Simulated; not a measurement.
⁶⁷Zn fingerprints of the forms of TiZn₂O₄

All values are calculated (DFT, PBE, plane waves and PAW, scalar-relativistic, 420 eV cutoff), not measured. Q(⁶⁷Zn) = 122.0 mb, I = 5/2. The cells come from the Materials Project (computed, not necessarily observed phases), with the atoms as given. Spin–orbit coupling is left out.

Task: A calculated ⁶⁷Zn parameter set reads: |C_Q| = 2.08 MHz, η = 0.04 (share 50 %); |C_Q| = 4.18 MHz, η = 0.68 (share 50 %). Which structure does it belong to?
A.
TiZn2O4
Space group Imma (No. 74); a = 5.9719, b = 6.0238, c = 8.7409 Å.

```
site  Wyckoff  site symmetry       x       y       z
  Ti       4b          2/m..  0.0000  0.5000  0.5000
 Zn3       4e            mm2  0.0000  0.2500  0.1390
 Zn4       4d          .2/m.  0.2500  0.7500  0.2500
  O7       8h            m..  0.0000  0.5137  0.2753
  O9       8i            .m.  0.7770  0.7500  0.5041
```
B.
TiZn2O4
Space group P4_322 (No. 95); a = 6.0850, c = 8.4702 Å.

| site | Wyckoff | site symmetry | x | y | z |
| --- | --- | --- | --- | --- | --- |
| Ti | 4b | .2. | 0.2386 | 0.5000 | 0.2500 |
| Zn5 | 4a | .2. | 0.0000 | 0.2432 | 0.0000 |
| Zn7 | 4c | ..2 | 0.2538 | 0.2538 | 0.6250 |
| O13 | 8d | 1 | 0.5158 | 0.7337 | 0.7331 |
| O15 | 8d | 1 | 0.7343 | 0.9744 | 0.4986 |
C.
TiZn2O4
Space group P4_122 (No. 91); a = 6.0760, c = 8.5156 Å.

| site | Wyckoff | site symmetry | x | y | z |
| --- | --- | --- | --- | --- | --- |
| Ti | 4b | .2. | 0.5000 | 0.2393 | 0.0000 |
| Zn5 | 4c | ..2 | 0.2528 | 0.2528 | 0.3750 |
| Zn9 | 4a | .2. | 0.0000 | 0.2449 | 0.0000 |
| O13 | 8d | 1 | 0.9739 | 0.7343 | 0.2493 |
| O21 | 8d | 1 | 0.5142 | 0.2663 | 0.2320 |

Result: B. TiZn2O4 in P4_322 gives |C_Q| = 2.08 MHz, η = 0.04 (share 50 %); |C_Q| = 4.18 MHz, η = 0.68 (share 50 %); there Zn has 4 O at 2.00 Å or 6 O at 2.09–2.19 Å. TiZn2O4 in P4_122 gives |C_Q| = 1.74 MHz, η = 0.24 (share 50 %); |C_Q| = 4.38 MHz, η = 0.45 (share 50 %); there Zn has 4 O at 2.00 Å or 6 O at 2.09–2.19 Å. TiZn2O4 in Imma gives |C_Q| = 4.50 MHz, η = 0.39 (share 50 %); |C_Q| = 15.7 MHz, η = 0.12 (share 50 %); there Zn has 4 O at 1.99–2.03 Å or 6 O at 2.07–2.23 Å.

Cost: 3 timed runs behind this (inputs of 14 to 28 atoms) needed 58 s to 2.4 min of wall time each, on one thread of various Arm Neoverse processors. Launch command: `dft run input.yaml --threads 1 --pin off --max-ram 2560MiB --backend cpu --events-out ev --progress --plain --runs-dir out`. The hosts were shared with other jobs. The program was a development build.
